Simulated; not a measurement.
Theory: DFT PBE, scalar-relativistic, plane waves, PAW. All cells share a 420 eV cutoff and Γ-centred k meshes spaced at most about 0.3 Å⁻¹ (about 0.25 or finer for metals, 2π included). Spin is collinear in cells that carry moments; the others ran without spin or lost their moments.

Each guess is relaxed in cell and atoms at zero pressure, on a coarse mesh first where it starts far from rest and then on a converged one. The steps can't lower the symmetry of the start, but it can rise. Energies are static (0 K, no zero-point motion).

Two unrelaxed guesses for Sc₂Al:

A.

```xyz
3
Lattice="3.5449 0.0000 0.0000 0.0000 3.5449 0.0000 0.0000 0.0000 4.8390" Properties=species:S:1:pos:R:3 pbc="T T T"
Sc    1.7725    1.7725    2.4195
Sc    0.0000    0.0000    2.4195
Al    1.7725    1.7725    0.0000
```

B.

```xyz
6
Lattice="2.9462 0.0000 0.0000 -1.4731 2.5515 0.0000 0.0000 0.0000 13.9751" Properties=species:S:1:pos:R:3 pbc="T T T"
Sc    0.0000    1.7010   10.4813
Sc    0.0000    1.7010    5.8230
Sc    1.4731    0.8505    3.4938
Sc    1.4731    0.8505    8.1521
Al    0.0000    1.7010    1.1645
Al    1.4731    0.8505   12.8105
```

Question: Which guess leads to the lower structure, and by how much?

Answer: B ends lower, by 1.03 eV/atom. A: P4/mmm at 20.3 Å³/atom → P4/mmm at 29.1 Å³/atom; B: P-3m1 at 17.5 Å³/atom → P-3m1 at 22.1 Å³/atom. Counting all near atoms (those within 1.25 times the shortest distance at each site; a slash parts the counts of unlike sites), the end of A has Sc 4/6, Al 2 and the end of B has Sc 12, Al 12. End of A. Conventional cell: a = 3.957 Å, c = 5.583 Å. Sc on its first site has 2 Al at 2.79 Å and 4 Sc at 2.80 Å; around Sc on its second site lie 4 Sc at 2.80 Å; Al is surrounded by 2 Sc at 2.79 Å. End of B. Conventional cell: a = 3.234 Å, c = 14.642 Å. Sc on its first site has 3 Al at 2.98 Å and 9 Sc at 3.23–3.25 Å; Sc on its second site has 12 Sc at 3.21–3.25 Å; Al is surrounded by 3 Al at 2.80 Å, 3 Sc at 2.98 Å and 6 Al at 3.23 Å.

Cells without such a test can be saddle points. Shaken at random and relaxed again, the end of B came back. Neither end is the lowest form computed: that has the Ni2In type, space group P6_3/mmc (No. 194), is reached from a Materials Project cell and lies 268 meV/atom below the better end. Another magnetic order may lie lower. Some types were kept out of the candidates beforehand, so the set may lack a known form.
